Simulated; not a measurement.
What does this script print? It uses the Python package of the program (0.2.0).

`be2b_field.py`:
```python
'''A slab of Be2B in an electric field.'''

import warnings

import dft as az
from ase import Atoms
from ase.build import surface
import numpy as np
from tabulate import tabulate

SETTINGS = {
    'xc': 'lda',
    'smearing': 'fermi_dirac',
    'mesh': (6, 6, 1),
}

warnings.simplefilter('ignore', az.DeckWarning)

atoms = Atoms(
    ['Be', 'Be', 'B'],
    scaled_positions=[
        (0.25, 0.25, 0.25),
        (0.75, 0.75, 0.75),
        (0.0, 0.0, 0.0),
    ],
    cell=[
        (0.0, 2.335, 2.335),
        (2.335, 0.0, 2.335),
        (2.335, 2.335, 0.0),
    ],
    pbc=True,
)
# Miller indices count the vectors of the cell as typed
rows = []
for value in [-0.1, -0.05, 0.0, 0.05, 0.1]:
    slab = surface(atoms, (1, 0, 0), 2, vacuum=7.0)
    slab.pbc = True
    calc = (
        az.Crystal.from_ase(slab).calculation()
        .functional(SETTINGS['xc'])
        .occupations(SETTINGS['smearing'], width=100 * az.meV)
        .kpoints(*SETTINGS['mesh'])
        .electric_field(axis=3, dipole_correction=True, amplitude=value)
    )
    report = calc.run(threads=1, backend='cpu').report
    face = report['work_function']
    rows.append((value, len(slab), report['free_energy_ev'], face['dipole_moment_e_ang'], face.get('phi_plus_ev'), face.get('phi_minus_ev')))

print(tabulate(rows, headers=['field (V/A)', 'atoms', 'F (eV)', 'dipole (e A)', 'phi upper (eV)', 'phi lower (eV)'], floatfmt='.4f', missingval='-'))
print(f'induced dipole per field: {np.polyfit([row[0] for row in rows], [row[3] for row in rows], 1)[0]:.3f} e A^2/V')
```

```console
$ python be2b_field.py
  field (V/A)    atoms     F (eV)    dipole (e A)    phi upper (eV)    phi lower (eV)
-------------  -------  ---------  --------------  ----------------  ----------------
      -0.1000        6  -646.5993          0.0139            -                 -
      -0.0500        6  -646.6005          0.0331            -                 -
       0.0000        6  -646.6026          0.0522            4.5338            5.5345
       0.0500        6  -646.6057          0.0714            -                 -
       0.1000        6  -646.6098          0.0906            -                 -
induced dipole per field: 0.383 e A^2/V
```

Absolute energies stand on the zero of these potentials, so only differences at equal settings mean something. A total without «per atom» is that of the whole cell that was run. The mesh is modest for a metal, so energies can be off by several to tens of meV an atom and pressures by half a GPa or more; differences at equal mesh fare better. The starting cell is as deposited in a crystallographic database; the results hold for this polymorph, which needn't be the stable one. The slabs are thin, unrelaxed cuts of the structure as given, on a modest mesh, so the surface energy isn't converged; Miller indices refer to the cell as typed, and unlike faces give only a mean. Run time: 13 s on 1 thread of Arm Neoverse V1 (shared host), peak memory 0.42 GiB.
